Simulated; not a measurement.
# Cu2Sb (Cuprostibite) (P4/nmm): reference runs, part 2 of 2

### Step 3. Single point, PBE (atoms moved at random, drawn with an rms of 0.05 Å)

File input.yaml:

```yaml
crystal:
  lattice:
    - [4.0006, 0.0, 0.0]
    - [0.0, 4.0006, 0.0]
    - [0.0, 0.0, 6.1043]
  atoms:
    - { symbol: Sb, position: [0.006878, 0.490047, 0.300924] }
    - { symbol: Sb, position: [0.501758, -0.005, 0.698077] }
    - { symbol: Cu, position: [-0.004993, 0.49818, 0.731531] }
    - { symbol: Cu, position: [0.490343, 0.001431, 0.267483] }
    - { symbol: Cu, position: [0.486838, 0.505825, 0.002923] }
    - { symbol: Cu, position: [-0.002793, 0.013303, -0.003768] }
hamiltonian:
  xc: pbe
  pseudopotentials: { kind: paw }
kpoints:
  mp_grid: { grid: [7, 7, 5] }
scf:
  occupations: { method: fermi_dirac, width: 0.05 }
output:
  forces: true
  stress: true
  eigenvalues: true
  write_density: true
  write_potential: true
  elf: true
  volumetric_format: npy
```

Potentials or basis: built-in PAW.

Started as:

```console
$ dft run input.yaml --threads 2 --pin off --max-ram 5120MiB --backend cpu --events-out ev --progress --plain --runs-dir out
```

Standard output:

```text
Warning: RAYON_NUM_THREADS=2 ignored (pool sized by the plan → 2); use --threads N
Engine: dft, x86_64-unknown-linux-gnu
Pseudopotentials: kind: paw
Pseudopotential: Sb, paw, valence charge 15, recommended cutoff 420 eV (normal), Sb.paw
Pseudopotential: Cu, paw, valence charge 19, recommended cutoff 420 eV (normal), Cu.paw
Functional definition: PBE
  parameter kappa = 0.804
  parameter beta = 0.06672455060314922
  exchange = pbe_x(kappa = kappa, mu = beta*pi^2/3)
  correlation = pbe_c(beta = beta)
Crystal: 6 atoms, lattice volume = 97.698 Å³
Basis set: ecut = 420 eV, 1901 PW (Γ), exchange–correlation on 54×54×90 points (8 copies of the dense FFT grid, shifted against one another)
Bands: 64, of which v1, the nominal top of the filled ones, is band 53 counted from 1 (52 counted from 0)
Symmetry: 1 space group operations
Space group: P1 (ITA 1), of the structure as read, at distance tolerance 4.6e-5 Å
k-points: 123 of 245 (time reversal used)
Non-local potential: Sb, projectors of the file, l = 0: 2, l = 1: 2, l = 2: 2, l = 3: 2
Non-local potential: Cu, projectors of the file, l = 0: 3, l = 1: 2, l = 2: 3, l = 3: 1
PAW form: soft (Blöchl's): semilocal exchange-correlation on the pseudo side does not see the compensation charge
PAW one-centre angular grid: Sb, 590 points (default); XC on 64 Gauss nodes
PAW one-centre angular grid: Cu, 590 points (default); XC on 64 Gauss nodes
[... 25 lines left out ...]
  E_nonlocal   = 2297.937071
  E_hartree    = 9971.084677
  E_xc         = -635.079406
  E_vxc        = -654.960556  (∫ρ·V_xc dr)
  E_paw        = -15815.455285  (= ΣΔE_a)
  E_vpaw       = -2820.413158  (= ΣTr[D̂ρ^β])
  E_aug_tail   = 0.001125  (compensation charges beyond the density's cutoff)
  E_ewald      = -14712.189219
  E_smearing   = -0.022415  (= −TS)
  E_closure    = 0.000000  (closes the sum)
  Σ components = -39469.480517   (vs F -39469.480517, Δ=0.00e0)
--- Forces (eV/Å), atoms counted from 1 ---
  atom   1  Sb    -0.32481270     0.28915778     0.04609631
  atom   2  Sb    -0.07345671     0.09522937     0.01478553
  atom   3  Cu    -0.01546660     0.08729506     0.06566163
  atom   4  Cu     0.17204342    -0.07148775    -0.08064801
  atom   5  Cu     0.27161651    -0.08522929    -0.12859911
  atom   6  Cu    -0.02992149    -0.31497102     0.08270149
  max |Σ_I F_I| component: 5.85e-6 eV/Å
--- Stress (GPa, compression-positive) ---
        2.262103      -0.044433      -0.129058
       -0.044433       2.414435       0.060681
       -0.129058       0.060681       2.967340
  P = ⅓ Tr σ = 2.5480 GPa (25.480 kbar)
--- Band table (eV; the first three rows and the last of 123) ---
  k-point 0: bands = ["-98.2722", "-98.2700", "-97.9890", "-97.9839", "-55.7041", "-55.7003", "-55.6314", "-55.6271", "-55.6159", "-55.6116", "-55.3765", "-55.3726", "-55.3702", "-55.3686", "-55.3649", "-55.3597", "-14.3802", "-14.3743", "-14.3722", "-14.3647", "-14.3553", "-14.3543", "-14.3527", "-14.3438", "-14.3389", "-14.3383", "2.5470", "4.9311", "8.1882", "10.2110", "10.4401", "10.4569", "10.6593", "10.7075", "10.8561", "11.2421", "11.2432", "11.4508", "11.7708", "11.8452", "11.8989", "11.9439", "11.9867", "12.1279", "12.1724", "12.1941", "12.3079", "12.3129", "12.4268", "12.4523", "12.4726", "13.7553", "16.1313", "16.1616", "16.5177", "17.5374", "17.8646", "19.5662", "19.5956", "20.0531", "20.6711", "21.5047", "22.4017", "22.4338"]
  k-point 1: bands = ["-98.2722", "-98.2700", "-97.9890", "-97.9839", "-55.7041", "-55.7003", "-55.6314", "-55.6271", "-55.6159", "-55.6116", "-55.3765", "-55.3726", "-55.3702", "-55.3686", "-55.3648", "-55.3597", "-14.3799", "-14.3742", "-14.3725", "-14.3648", "-14.3550", "-14.3541", "-14.3526", "-14.3437", "-14.3392", "-14.3386", "2.6928", "4.5469", "8.5292", "10.1397", "10.4390", "10.4522", "10.6622", "10.7402", "11.0069", "11.2733", "11.2771", "11.4124", "11.7382", "11.7863", "11.8191", "11.8690", "11.9221", "11.9359", "12.0063", "12.1455", "12.3203", "12.4064", "12.4268", "12.9349", "12.9438", "13.6741", "15.7008", "15.7113", "16.2897", "17.9413", "18.2091", "19.1206", "19.4744", "20.0681", "20.0826", "22.3810", "22.7210", "22.7495"]
  k-point 2: bands = ["-98.2722", "-98.2700", "-97.9890", "-97.9839", "-55.7041", "-55.7003", "-55.6314", "-55.6271", "-55.6159", "-55.6116", "-55.3765", "-55.3726", "-55.3702", "-55.3686", "-55.3648", "-55.3597", "-14.3794", "-14.3740", "-14.3730", "-14.3649", "-14.3546", "-14.3539", "-14.3524", "-14.3435", "-14.3397", "-14.3390", "3.1061", "3.8266", "9.1565", "9.7511", "10.4326", "10.4459", "10.6669", "10.8018", "11.3241", "11.3350", "11.3468", "11.3714", "11.6270", "11.6365", "11.7246", "11.7386", "11.8130", "11.8363", "12.0277", "12.1375", "12.3346", "12.4269", "12.8646", "13.4171", "13.6454", "13.6511", "14.8705", "14.8823", "16.2879", "17.1600", "18.1510", "18.8326", "19.5150", "20.9143", "20.9303", "23.1218", "23.1309", "23.7870"]
  k-point 122: bands = ["-98.2714", "-98.2707", "-97.9890", "-97.9839", "-55.7030", "-55.7019", "-55.6277", "-55.6246", "-55.6187", "-55.6149", "-55.3766", "-55.3728", "-55.3702", "-55.3689", "-55.3644", "-55.3593", "-14.3754", "-14.3725", "-14.3682", "-14.3661", "-14.3544", "-14.3507", "-14.3449", "-14.3432", "-14.3418", "-14.3410", "4.2296", "4.8490", "8.2395", "8.6901", "9.9598", "10.3266", "10.5965", "10.6478", "10.8327", "10.8926", "11.0020", "11.1190", "11.2736", "11.3960", "11.6718", "11.7280", "11.9384", "11.9899", "12.0246", "12.0950", "12.2036", "12.2607", "12.4336", "12.6514", "13.2340", "13.7471", "14.4128", "14.9574", "16.9177", "17.6936", "19.0049", "19.3811", "20.0650", "20.3005", "21.1589", "21.7021", "22.5664", "23.4341"]
```

v_z.tsv:

```text
# z_ang	v_es[eV]	v_tot[eV]
# format = dft-planar-average/11
# xc	pbe
# density_cutoff_ev	1680
# datasets	Sb=:simpson_from_first_knot:soft	Cu=:simpson_from_first_knot:soft
# lattice	4.000600000	0.000000000	0.000000000
# lattice	0.000000000	4.000600000	0.000000000
# lattice	0.000000000	0.000000000	6.104300000
# sites	6
# site	51	0.027516127	1.960482028	1.836930373
# site	51	2.007333055	-0.020003000	4.261271431
# site	29	-0.019974996	1.993018908	4.465484683
# site	29	1.961666206	0.005724859	1.632796477
# site	29	1.947644103	2.023603495	0.017842869
# site	29	-0.011173676	0.053219982	-0.023001002
0.000000	2.820864e0	-9.774178e0
0.135651	3.193296e0	-9.273843e0
0.271302	4.288261e0	-7.849431e0
0.406953	6.052658e0	-5.653565e0
0.542604	8.211027e0	-3.077086e0
0.678256	1.011997e1	-8.605915e-1
[... 37 lines left out ...]
5.832998	4.234239e0	-7.918295e0
5.968649	3.166194e0	-9.309871e0
```

It took 40 s on 2 threads of Intel Xeon at 2.80GHz (Skylake/Cascade Lake), shared host; peak memory 0.82 GiB.

What came out:

* Free energy: -39469.4805 eV
* Pressure: 2.5 GPa
* Largest force: 0.437 eV/Å
* Band gap on the k mesh: none (metal or under the smearing width)

Forces on the atoms (eV/Å):
```
Sb  -0.325  0.289  0.046
Sb  -0.073  0.095  0.015
Cu  -0.015  0.087  0.066
Cu   0.172 -0.071 -0.081
Cu   0.272 -0.085 -0.129
Cu  -0.030 -0.315  0.083
```

Stress tensor (GPa, compression positive):
```
 2.26 -0.04 -0.13
-0.04  2.41  0.06
-0.13  0.06  2.97
```

Spin-orbit coupling is left out, which matters for the levels of Sb.

### Step 4. Single point, PBE, 15.31 Å³/atom (volume scaled by 0.94)

File input.yaml:

```yaml
crystal:
  lattice:
    - [3.9189321865, 0.0, 0.0]
    - [0.0, 3.9189321865, 0.0]
    - [0.0, 0.0, 5.9796874834]
  atoms:
    - { symbol: Sb, position: [0.0, 0.5, 0.3] }
    - { symbol: Sb, position: [0.5, 0.0, 0.7] }
    - { symbol: Cu, position: [0.0, 0.5, 0.73] }
    - { symbol: Cu, position: [0.5, 0.0, 0.27] }
    - { symbol: Cu, position: [0.5, 0.5, 0.0] }
    - { symbol: Cu, position: [0.0, 0.0, 0.0] }
hamiltonian:
  xc: pbe
  pseudopotentials: { kind: paw }
kpoints:
  mp_grid: { grid: [7, 7, 5] }
scf:
  occupations: { method: fermi_dirac, width: 0.05 }
output:
  forces: true
  stress: true
  eigenvalues: true
```

Started as:

```console
$ dft run input.yaml --threads 2 --pin off --max-ram 5120MiB --backend cpu --events-out ev --progress --plain --runs-dir out
```

Wall time 3.5 s (2 threads of Intel Xeon at 2.80GHz (Skylake/Cascade Lake), shared host); peak memory 0.53 GiB.

It converged, with:

- Free energy: -39469.2909 eV
- Pressure: 10.1 GPa
- Largest force: 0.268 eV/Å
- Band gap on the k mesh: none (metal or under the smearing width)

### Step 5. Single point, PBE, 15.63 Å³/atom (volume scaled by 0.96)

input.yaml, as its differences from that of step 4:

```diff
@@ -2,5 +2,5 @@
   lattice:
-    - [3.9189321865, 0.0, 0.0]
-    - [0.0, 3.9189321865, 0.0]
-    - [0.0, 0.0, 5.9796874834]
+    - [3.9465312098, 0.0, 0.0]
+    - [0.0, 3.9465312098, 0.0]
+    - [0.0, 0.0, 6.0217993461]
   atoms:
```

Started as:

```console
$ dft run input.yaml --threads 2 --pin off --max-ram 5120MiB --backend cpu --events-out ev --progress --plain --runs-dir out
```

Wall time 3.8 s (2 threads of Intel Xeon at 2.80GHz (Skylake/Cascade Lake), shared host); peak memory 0.54 GiB.

Results (log left out):

```
Free energy            : -39469.3965 eV
Pressure               : 7.2 GPa
Largest force          : 0.182 eV/Å
Band gap on the k mesh : none (metal or under the smearing width)
```

### Step 6. Single point, PBE, 15.96 Å³/atom (volume scaled by 0.98)

input.yaml, as its differences from that of step 5:

```diff
@@ -2,5 +2,5 @@
   lattice:
-    - [3.9465312098, 0.0, 0.0]
-    - [0.0, 3.9465312098, 0.0]
-    - [0.0, 0.0, 6.0217993461]
+    - [3.9737495266, 0.0, 0.0]
+    - [0.0, 3.9737495266, 0.0]
+    - [0.0, 0.0, 6.0633303092]
   atoms:
@@ -23 +23,5 @@
   eigenvalues: true
+  write_density: true
+  write_potential: true
+  elf: true
+  volumetric_format: npy
```

Potentials or basis: built-in PAW.

Started as:

```console
$ dft run input.yaml --threads 2 --pin off --max-ram 5120MiB --backend cpu --events-out ev --progress --plain --runs-dir out
```

Wall time 5.2 s (2 threads of Intel Xeon at 2.80GHz (Skylake/Cascade Lake), shared host); peak memory 0.54 GiB.

Results (log left out):

```
Free energy            : -39469.4688 eV
Pressure               : 4.7 GPa
Largest force          : 0.104 eV/Å
Band gap on the k mesh : none (metal or under the smearing width)
```

### Step 7. Single point, PBE, 16.28 Å³/atom

input.yaml, as its differences from that of step 6:

```diff
@@ -2,5 +2,5 @@
   lattice:
-    - [3.9737495266, 0.0, 0.0]
-    - [0.0, 3.9737495266, 0.0]
-    - [0.0, 0.0, 6.0633303092]
+    - [4.0006, 0.0, 0.0]
+    - [0.0, 4.0006, 0.0]
+    - [0.0, 0.0, 6.1043]
   atoms:
```

Started as:

```console
$ dft run input.yaml --threads 2 --pin off --max-ram 5120MiB --backend cpu --events-out ev --progress --plain --runs-dir out
```

Wall time 6 s (2 threads of Intel Xeon at 2.80GHz (Skylake/Cascade Lake), shared host); peak memory 0.55 GiB.

Results (log left out):

```
Free energy            : -39469.5114 eV
Pressure               : 2.4 GPa
Largest force          : 0.125 eV/Å
Band gap on the k mesh : none (metal or under the smearing width)
```

### Step 8. Single point, PBE, 16.61 Å³/atom (volume scaled by 1.02)

input.yaml, as its differences from that of step 7:

```diff
@@ -2,5 +2,5 @@
   lattice:
-    - [4.0006, 0.0, 0.0]
-    - [0.0, 4.0006, 0.0]
-    - [0.0, 0.0, 6.1043]
+    - [4.0270948119, 0.0, 0.0]
+    - [0.0, 4.0270948119, 0.0]
+    - [0.0, 0.0, 6.144727006]
   atoms:
```

Started as:

```console
$ dft run input.yaml --threads 2 --pin off --max-ram 5120MiB --backend cpu --events-out ev --progress --plain --runs-dir out
```

It took 6.1 s on 2 threads of Intel Xeon at 2.80GHz (Skylake/Cascade Lake), shared host; peak memory 0.54 GiB.

Results (log left out):

| Item | Value |
| --- | --- |
| Free energy | -39469.5275 eV |
| Pressure | 0.3 GPa |
| Largest force | 0.151 eV/Å |
| Band gap on the k mesh | none (metal or under the smearing width) |

### Step 9. Single point, PBE, 16.93 Å³/atom (volume scaled by 1.04)

input.yaml, as its differences from that of step 8:

```diff
@@ -2,5 +2,5 @@
   lattice:
-    - [4.0270948119, 0.0, 0.0]
-    - [0.0, 4.0270948119, 0.0]
-    - [0.0, 0.0, 6.144727006]
+    - [4.0532455109, 0.0, 0.0]
+    - [0.0, 4.0532455109, 0.0]
+    - [0.0, 0.0, 6.1846289487]
   atoms:
```

Potentials or basis: built-in PAW.

Started as:

```console
$ dft run input.yaml --threads 2 --pin off --max-ram 5120MiB --backend cpu --events-out ev --progress --plain --runs-dir out
```

It took 5.7 s on 2 threads of Intel Xeon at 2.80GHz (Skylake/Cascade Lake), shared host; peak memory 0.55 GiB.

The run converged. Its results:

| Quantity | Value |
| --- | --- |
| Free energy | -39469.5199 eV |
| Pressure | -1.5 GPa |
| Largest force | 0.173 eV/Å |
| Band gap on the k mesh | none (metal or under the smearing width) |

### Step 10. Single point, PBE, 17.26 Å³/atom (volume scaled by 1.06)

input.yaml, as its differences from that of step 9:

```diff
@@ -2,5 +2,5 @@
   lattice:
-    - [4.0532455109, 0.0, 0.0]
-    - [0.0, 4.0532455109, 0.0]
-    - [0.0, 0.0, 6.1846289487]
+    - [4.0790630574, 0.0, 0.0]
+    - [0.0, 4.0790630574, 0.0]
+    - [0.0, 0.0, 6.2240225519]
   atoms:
```

Started as:

```console
$ dft run input.yaml --threads 2 --pin off --max-ram 5120MiB --backend cpu --events-out ev --progress --plain --runs-dir out
```

Run time: 5.9 s. Hardware: 2 threads of Intel Xeon at 2.80GHz (Skylake/Cascade Lake), shared host; peak memory 0.55 GiB.

It converged, with:

```
Free energy            : -39469.4914 eV
Pressure               : -3.1 GPa
Largest force          : 0.194 eV/Å
Band gap on the k mesh : none (metal or under the smearing width)
```

### Step 11. Equation of state, PBE

Potentials or basis: built-in PAW.

No new run: the results of the series are fitted here.

Results:

```yaml
Equilibrium_volume: 16.66 Å³/atom
Bulk_modulus_at_fixed_shape_and_positions: 97 GPa
Pressure_derivative_of_the_bulk_modulus: 4.9
```

Energy against volume, from the lowest point:
| volume (Å³/atom) | energy (meV/atom) |
| --- | --- |
| 15.306 | 39.42 |
| 15.632 | 21.82 |
| 15.957 | 9.78 |
| 16.283 | 2.68 |
| 16.609 | 0.00 |
| 16.934 | 1.26 |
| 17.260 | 6.01 |

Caveat: the cell was scaled at fixed shape and fractional positions, which overstates the stiffness of a crystal with free parameters, most of all of layers and chains. Spin-orbit coupling is left out, which matters for the levels of Sb.

### Step 12. Summary

| task | cell | gap on the mesh (eV) | pressure (GPa) | largest force (eV/Å) |
| --- | --- | --- | --- | --- |
| single point | as given | none | 2.4 | 0.13 |
| single point | atoms moved at random, drawn with an rms of 0.05 Å | none | 2.5 | 0.44 |
| equation of state | as given | - | - | - |

Alike in all rows: level PBE; potentials or basis built-in PAW; no spin polarisation; k mesh 7 × 7 × 5; cutoff (eV) 420; smearing fermi-dirac 0.05 eV.

Caveats: the cell was scaled at fixed shape and fractional positions, which overstates the stiffness of a crystal with free parameters, most of all of layers and chains (some runs).

Absolute energies hang on the potentials; compare differences alone.
